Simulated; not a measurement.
Input file:

```yaml
crystal:
  lattice:
    - [-4.814814895, 4.1791960778, 2.4821148495]
    - [4.814814895, -4.1791960778, 2.4821148495]
    - [4.814814895, 4.1791960778, -2.4821148495]
  atoms:
    - { symbol: Si, position: [0.8493657426, 0.59086727, 0.4400054459] }
    - { symbol: Si, position: [0.1508618241, 0.4093602967, 0.5599945541] }
    - { symbol: Si, position: [0.8493657426, 0.9093602967, 0.7584984726] }
    - { symbol: Si, position: [0.1508618241, 0.09086727, 0.2415015274] }
    - { symbol: O, position: [0.9066622481, 0.7570292116, 0.2620338981] }
    - { symbol: O, position: [0.4949953135, 0.64462835, 0.7379661019] }
    - { symbol: O, position: [0.9066622481, 0.14462835, 0.6496330365] }
    - { symbol: O, position: [0.4949953135, 0.2570292116, 0.3503669635] }
    - { symbol: O, position: [0.9250579808, 0.7778091556, 0.6472488252] }
    - { symbol: O, position: [0.1305603304, 0.2778091556, 0.3527511748] }
    - { symbol: O, position: [0.0757257161, 0.5757257161, 0.5] }
    - { symbol: O, position: [0.0757257161, 0.0757257161, 0.0] }
basis:
  ecutwfc: 420
kpoints:
  mp_grid: { grid: [6, 6, 6] }
hamiltonian:
  xc: lda
scf:
  occupations: { method: gaussian, width: 0.02 }
output:
  forces: true
  stress: true
  eigenvalues: true
relax:
  adjacent_minimum: "off"
  f_tol: 0.01
  max_steps: 30
  cell: { stress_tol: 0.1, fix: [volume] }
```

Launched with
```bash
dft run input.yaml --threads 2 --pin off --max-ram 5120MiB --backend cpu --events-out ev --progress --plain --runs-dir out
```

Method: DFT LDA, scalar-relativistic, plane waves, PAW.

Part of what the program printed, abridged (final results; tables in files aren't shown):

```
SCF 13 converged in 6 iterations: F = -6890.557534 eV  dr2 = 2.47e-11
SCF converged after 6 iterations
Free energy (F): -6890.557534 eV
Harris-Foulkes:  -6890.557534 eV  (|F-HF|=1.82e-12)
Internal energy: -6890.557534 eV  (E = F + TS)
E sigma→0 (E₀):  -6890.557534 eV
Fermi energy:    2.535834 eV
--- Per-component energies (eV) ---
  E_band       = -458.276865
  E_kinetic    = 1605.293689
  E_local      = -5757.072353  (includes V_loc(G=0)·N_el)
  E_nonlocal   = 503.324073
  E_hartree    = 2224.744513
  E_xc         = -804.005622
  E_vxc        = -940.919119  (∫ρ·V_xc dr)
  E_paw        = -3132.570732  (= ΣΔE_a)
  E_vpaw       = -318.413429  (= ΣTr[D̂ρ^β])
  E_aug_tail   = 0.021301  (compensation charges beyond the density's cutoff)
  E_ewald      = -1531.405097
  E_core_change = 1.112695  (= ΣΔE_core)
  E_smearing   =  0.000000  (= −TS)
--- Forces (eV/Å), atoms counted from 1 ---
  atom   1  Si     0.00018048     0.00087827     0.00079919
  atom   2  Si    -0.00018048    -0.00087827     0.00079919
  atom   3  Si    -0.00018048     0.00087827     0.00079919
  atom   4  Si     0.00018048    -0.00087827     0.00079919
  atom   5  O     -0.00000704     0.00012899    -0.00106457
  atom   6  O      0.00000704    -0.00012899    -0.00106457
  atom   7  O      0.00000704     0.00012899    -0.00106457
  atom   8  O     -0.00000704    -0.00012899    -0.00106457
  atom   9  O      0.00000000    -0.00070083     0.00003273
  atom  10  O      0.00000000     0.00070083     0.00003273
  atom  11  O      0.00000000     0.00000000     0.00049855
  atom  12  O      0.00000000     0.00000000     0.00049855
--- Stress (GPa, compression-positive) ---
        1.490317       0.000000       0.000000
        0.000000       1.357584       0.000000
        0.000000       0.000000       1.406076
  P = ⅓ Tr σ = 1.4180 GPa (14.180 kbar)
--- Band table (eV; the first three rows and the last of 46) ---
  k-point 0: bands = ["-19.5991", "-18.6033", "-18.0934", "-17.9814", "-17.4262", "-17.3504", "-17.3435", "-17.3362", "-8.6079", "-8.3373", "-7.9667", "-6.0186", "-5.8925", "-5.6907", "-5.6371", "-5.1084", "-3.8673", "-3.3239", "-2.9962", "-2.7518", "-2.3649", "-2.2355", "-2.2096", "-2.0440", "-1.7477", "-1.7060", "-1.4645", "-1.3770", "-1.3355", "-1.0432", "-0.7703", "-0.6175", "5.4111", "8.7329", "8.9022", "8.9818", "9.0961", "9.2715", "9.3466", "9.5554", "9.5697", "10.4853", "10.7062", "10.9966"]
  k-point 1: bands = ["-19.5668", "-18.6960", "-18.1418", "-17.8754", "-17.4155", "-17.3519", "-17.3491", "-17.3291", "-8.7938", "-8.3763", "-7.6957", "-6.0561", "-5.8527", "-5.6947", "-5.6163", "-5.1573", "-3.8482", "-3.3265", "-2.9986", "-2.7377", "-2.3826", "-2.2981", "-2.2355", "-2.0548", "-1.8461", "-1.6661", "-1.5662", "-1.3591", "-1.2281", "-0.9966", "-0.7629", "-0.5823", "5.5769", "8.3182", "8.8388", "8.9191", "9.0968", "9.2664", "9.5118", "9.7168", "9.8150", "10.3130", "10.6580", "10.9516"]
  k-point 2: bands = ["-19.4842", "-18.8771", "-18.1676", "-17.7625", "-17.3915", "-17.3559", "-17.3494", "-17.3214", "-9.0471", "-8.3767", "-7.3353", "-6.1429", "-5.7614", "-5.6977", "-5.5621", "-5.2847", "-3.8004", "-3.3390", "-2.9755", "-2.7055", "-2.5837", "-2.3747", "-2.1984", "-2.0832", "-1.9087", "-1.7304", "-1.6035", "-1.3989", "-1.0812", "-0.9390", "-0.7095", "-0.5283", "6.0228", "7.5673", "8.8021", "8.9400", "9.0764", "9.3854", "9.5906", "9.8737", "10.0833", "10.1576", "10.5106", "10.9412"]
  k-point 45: bands = ["-19.1739", "-19.1269", "-18.5876", "-17.3973", "-17.3793", "-17.3619", "-17.3295", "-17.3036", "-9.6965", "-7.6716", "-6.7401", "-6.6418", "-6.1092", "-5.6550", "-5.4129", "-5.1526", "-3.6908", "-3.5445", "-2.9817", "-2.8564", "-2.5685", "-2.4522", "-2.3622", "-2.1078", "-1.8606", "-1.8123", "-1.5842", "-1.4282", "-1.2161", "-0.8837", "-0.4279", "-0.3778", "7.3653", "7.4177", "7.9091", "8.1579", "8.8763", "9.0601", "9.9694", "10.2446", "10.3718", "10.4349", "10.5297", "10.6308"]
--- Relaxed structure (11 steps of the walk, 11 accepted, 2 SCFs on fresh bases) ---
  F+E_penalty+E_count = -6890.55753447 eV   max|allowed force component| = 1.065e-3 eV/Å   (the final SCF, on the basis selected at the relaxed cell)
  cell:  # Å, volume = 199.7810 Å³
    - [-4.93376900, 4.11733890, 2.45866176]
    - [4.93376900, -4.11733890, 2.45866176]
    - [4.93376900, 4.11733890, -2.45866176]
  atoms:
    - { symbol: Si, position: [0.85280970, 0.59533056, 0.44782471] }
    - { symbol: Si, position: [0.14750585, 0.40498499, 0.55217528] }
    - { symbol: Si, position: [0.85280970, 0.90498499, 0.75747913] }
    - { symbol: Si, position: [0.14750585, 0.09533056, 0.24252086] }
    - { symbol: O, position: [0.88669728, 0.75509062, 0.26246721] }
    - { symbol: O, position: [0.49262340, 0.62423007, 0.73753278] }
    - { symbol: O, position: [0.88669728, 0.12423007, 0.63160666] }
    - { symbol: O, position: [0.49262340, 0.25509062, 0.36839333] }
    - { symbol: O, position: [0.94728027, 0.78780787, 0.65947240] }
    - { symbol: O, position: [0.12833547, 0.28780787, 0.34052759] }
    - { symbol: O, position: [0.08797587, 0.58797587, 0.49999999] }
    - { symbol: O, position: [0.08797587, 0.08797587, 0.0] }
```

The relaxation met its thresholds.

It took 4 min on 2 threads of Oxide Virtual Turin-like Processor (Zen 5), on a shared host, peak memory 0.63 GiB.